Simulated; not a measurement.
The cell is a 5-atom cell of CaCd2As2 started from a crystallographic database; cell and atoms were relaxed with r2SCAN. It is trigonal, P-3m1 (No. 164); a = 4.409 Å, c = 7.192 Å in the conventional setting, 24.21 Å³ an atom. Around Ca lie 6 As at 3.06 Å; around Cd lie 4 As at 2.71–2.85 Å; around As lie 4 Cd at 2.71–2.85 Å and 3 Ca at 3.06 Å.

```
CELL_PARAMETERS angstrom
4.40883 0.00000 0.00000
-2.20442 3.81816 0.00000
0.00000 0.00000 7.19209
ATOMIC_POSITIONS crystal
Ca 0.00000 0.00000 0.00000
Cd 0.33333 0.66667 0.63364
Cd 0.66667 0.33333 0.36636
As 0.33333 0.66667 0.23736
As 0.66667 0.33333 0.76264
```

5 runs of a PAW code on this cell differ in the functional (and in the settings that go with it). Levels are in eV from each run's valence top; v1 is the last filled band, c1 the first empty one.

Run A, mean stress +1.4 GPa (compression positive):
```
point     v2     v1    c1    c2
    Γ   0.00   0.00  0.27  0.78
    M  -2.10  -1.28  1.03  2.23
    K  -2.38  -1.94  2.36  2.63
```

Run B, mean stress -3.9 GPa (compression positive):
```
point     v2     v1    c1    c2
    Γ   0.00   0.00  0.08  0.67
    M  -2.13  -1.29  0.91  2.12
    K  -2.40  -1.94  2.26  2.51
```

Run C, mean stress +0.2 GPa (compression positive):
```
point     v2     v1    c1    c2
    Γ   0.00   0.00  1.53  2.00
    M  -2.31  -1.42  2.26  3.55
    K  -2.67  -2.24  3.58  4.22
```

Run D, mean stress 0.0 GPa (compression positive):
```
point     v2     v1    c1    c2
    Γ   0.00   0.00  0.77  1.12
    M  -2.09  -1.29  1.38  2.63
    K  -2.39  -1.98  2.73  3.05
```

Run E, mean stress +0.3 GPa (compression positive):
```
point     v2     v1    c1    c2
    Γ   0.00   0.00  0.96  1.41
    M  -2.24  -1.36  1.64  2.91
    K  -2.59  -2.17  2.95  3.56
```

**Question.** Match the runs to LDA, PBE, r2SCAN, HSE06, PBE0.

**Answer.** A is PBE, B is LDA, C is PBE0, D is r2SCAN, E is HSE06. In order of the gap: LDA 0.08, PBE 0.27, r2SCAN 0.77, HSE06 0.96, PBE0 1.53 eV.

The values are computed, spin-unpolarised, and not measurements.

The runs are scalar-relativistic, without spin-orbit coupling.

The program warns that its thresholds are loose for a hybrid's stress.

Gaps or overlaps of about a tenth of an eV are at the limit of these meshes: between the points read a gap can be smaller or closed.

The meshes of the hybrids are coarse, so their gaps aren't converged to the digits shown.
